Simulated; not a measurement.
## TiNi: strain energy, fitted

TiNi, Pm-3m, a = 2.989 Å. The structure is a COD entry; whether it is the stable form wasn't checked. The program: r2SCAN, PAW, 500 eV, Γ-centred 18×18×18 mesh on 2 atoms, Gaussian smearing 0.10 eV; no spin polarisation. Series: uniaxial strain along c, with a, b and atoms relaxed; x is the strain in per cent. y is the free energy over the unstrained cell, V0 = 13.349 Å³/atom.

```tsv
x (%)	y (meV/atom)
-4.5	?
-3.0	2.55
-1.5	0.54
0.0	0.00
1.5	0.33
3.0	1.55
4.5	4.13
```

Q: Fit y = c2 x² + c3 x³ to the other rows, turn c2 into a modulus, and predict the missing energy.

A: Least squares on the rows shown. y = 0.2423 x² − 0.01006 x³. In eV per unit strain² c2 is 2.423; this is Young's modulus along the axis (E = ½ Y V0 ε²): 2 × 2.423 × 160.2 / (13.349) = 58 GPa. With a term in x⁴ added, the coefficient of x² becomes 0.1799, 26 % less, which shows how far this figure hangs on the form. At x = -4.5 the fit asked for gives 5.82 meV/atom. The run gave 5.19 meV/atom, so the fit is 0.63 meV/atom too high, 12 % of the span of the series, against an rms of 0.20 meV/atom on the fitted rows. The row lies outside the fitted range. With a term in x⁴ added, a fit to the same known rows predicts 7.53 meV/atom, further off still.

Spin polarisation was left out, and a magnetic state may lie lower.

Wall time of the runs with 2 atoms in the input, where recorded: r2SCAN single point, 14 s; r2SCAN cell relaxation (6 runs), 2.1 to 3.3 min each. They ran on one thread of Arm Neoverse V2. Each time covers all that its run computed. The hosts were shared, so the times are rough. The program was a development build.
